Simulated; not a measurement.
Migration of F in SnO₂

Computed with an electronic-structure code, DFT PBE, scalar-relativistic, plane waves, PAW. Run with 420 eV cutoff, 3×3×3 k-mesh, Gaussian smearing of 0.02 eV, no spin polarisation.

Host crystal, relaxed:

```
CELL_PARAMETERS angstrom
4.82719 0.00000 0.00000
0.00000 4.82719 0.00000
0.00000 0.00000 3.23815
ATOMIC_POSITIONS crystal
Sn 0.50000 0.50000 0.50000
Sn 0.00000 0.00000 0.00000
O 0.19342 0.80658 0.50000
O 0.80658 0.19342 0.50000
O 0.30658 0.30658 0.00000
O 0.69342 0.69342 0.00000
```

In a supercell of 12 host sites with charge -1, interstitial F hops to an equivalent place, moving 1.64 Å between the relaxed ends. Climbing-image nudged elastic band at fixed cell with images 0 (start) to 6 (end), the path measured over all atoms, converged to 0.05 eV/Å; the order of the saddle wasn't checked, and the small cell leaves errors of about a tenth of an eV.

Supercell rows in host cell vectors: 0 1 -1; 0 -1 -1; -1 0 1. F was set at (0.150, 0.350, 0.500) of the host cell.

At the relaxed start F has 4 O at 2.31 Å, 1 Sn at 2.45 Å, 2 Sn at 2.46 Å, 1 Sn at 2.47 Å.

Task: How high is the barrier, and where does the atom pass?

Result: 0.10 eV at image 3, where F has 2 O at 2.26 Å, 2 Sn at 2.28 Å, 4 O at 2.44 Å.

Cost: 1 run of about 5.5 core-minutes, on Intel Xeon Platinum 8488C (Sapphire Rapids) (shared hosts).